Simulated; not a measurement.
## ZrS$_{2}$ (P-3m1), ideal shear of a crystal plane

All numbers below come from DFT PBEsol, scalar-relativistic, plane waves, PAW. Cutoff 420 eV, Γ-centred 9×9×3 k-points, Gaussian smearing of 0.05 eV. No spin polarisation. Energies are free energies at this smearing, counted from the undisturbed cell; pressure is positive in compression.

Zero of the scan (relaxed at this level):

```yaml
crystal:
  lattice:
    - [-3.62739, 0.00000, 0.00000]
    - [-1.81369, -3.14141, 0.00000]
    - [0.00000, 0.00000, 11.76158]
  atoms:
    - { symbol: Zr, position: [0.00000, 0.00000, 0.25000] }
    - { symbol: Zr, position: [0.00000, 0.00000, 0.75000] }
    - { symbol: S, position: [0.33333, 0.33333, 0.87354] }
    - { symbol: S, position: [0.33333, 0.33333, 0.37354] }
    - { symbol: S, position: [0.66667, 0.66667, 0.12646] }
    - { symbol: S, position: [0.66667, 0.66667, 0.62646] }
```

The cell holds layers and no dispersion correction was added, so their binding is poorly described.

The cut lies on the cell's a–b face, a (0 0 1) plane (indices in the standard cell, whose axes needn't be the Cartesian ones shown) of area 11.40 Å², between layers 2.97 Å apart. Vector c is tilted by f times 1·a + 0·b (length 3.627 Å) with the atoms' Cartesian places fixed: one unrelaxed fault a cell. The traction is dγ/du, the slope of γ against the slip u in Å. Some rows repeat others by symmetry and weren't run.

| f | γ (mJ/m²) | traction (GPa) |
| --- | --- | --- |
| 0.0000 | 0 | 0.0 |
| 0.1000 | 7 | 0.4 |
| 0.2000 | 26 | 0.6 |
| 0.3000 | 50 | 0.7 |
| 0.4000 | 71 | 0.4 |
| 0.5000 | 79 | 0.0 |
| 0.6000 | 71 | -0.4 |
| 0.7000 | 50 | -0.7 |
| 0.8000 | 26 | -0.6 |
| 0.9000 | 7 | -0.4 |

Problem. Read off the first barrier and the stress needed to climb it, and compare with Frenkel's sinusoid.

Solution. The first sampled maximum lies at f = 0.500, a slip of 1.81 Å, with γ ≈ 79 mJ/m², which stands in for the unstable fault energy γ_us, and the steepest sampled slope before it is 0.7 GPa. A sinusoid γ = γ_us sin²(πu/λ) with its maximum there has λ = 3.63 Å and a largest slope πγ_us/λ = 0.7 GPa (1 mJ/m² per Å = 0.01 GPa). The stand-in is too high: the stress and forces give a traction of 0.8 GPa across the line at this point, so it is no saddle, and slip that bends off the line crosses lower.

Problem. Is there a metastable fault on this line?

Solution. Apart from points where γ returns to about zero, no local minimum shows among the samples, so at this sampling the line offers no fault for a dislocation to split on; a fault can still lie off the line.

The cut is rigid; relaxing the faces lowers these energies and usually the stresses.

Cost: 6 runs of about 2.6 core-minutes in all, on Arm Neoverse V1 (shared hosts).